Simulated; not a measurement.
ZrO2: the effect of functional

The system is ZrO2.

```
Zr O
1.0
     5.26000    0.00000    0.00000
     0.00000    5.06800    0.00000
     0.00000    0.00000    5.07700
Zr O
4 8
Direct
  0.53000 0.73300 0.25000
  0.47000 0.26700 0.75000
  0.03000 0.26700 0.25000
  0.97000 0.73300 0.75000
  0.72900 0.46300 0.50000
  0.27100 0.53700 0.00000
  0.22900 0.53700 0.50000
  0.77100 0.46300 0.00000
  0.86100 0.93200 0.39400
  0.13900 0.06800 0.89400
  0.36100 0.06800 0.39400
  0.63900 0.93200 0.89400
```

Measurements of this composition are mostly on another form, of space group No. 14.

Alike in all runs:

```yaml
Program: an electronic-structure code
Task: band structure
Potentials_or_basis: all-electron LAPW, scalar-relativistic
Cutoff: 334 eV (chosen from the basis error)
Basis_error_allowed: 0.002 eV/atom
k_mesh: 5 × 5 × 5
Occupations: fermi-dirac, width 0.05 eV
Spin: no spin polarisation
```

```tsv
functional	gap on the mesh (eV)	pressure (GPa)	largest force (eV/Å)
LDA	3.78	-6.3	0.21
PBEsol	?	?	?
r2SCAN	4.39	2.4	0.23
```

Question: What does the run with functional PBEsol give?

Answer: gap on the mesh 3.82 eV; pressure -1.0 GPa; largest force 0.22 eV/Å.

Runs at the PBE level aren't shown here.

Wall times with 12 atoms in the input: LDA band structure, 67 s; PBEsol band structure, 71 s; r2SCAN band structure, 74 s. They ran on 8 threads of Intel Xeon at 2.7 GHz. Each time covers all that its run computed. The hosts were shared with other jobs. The program was a development build.
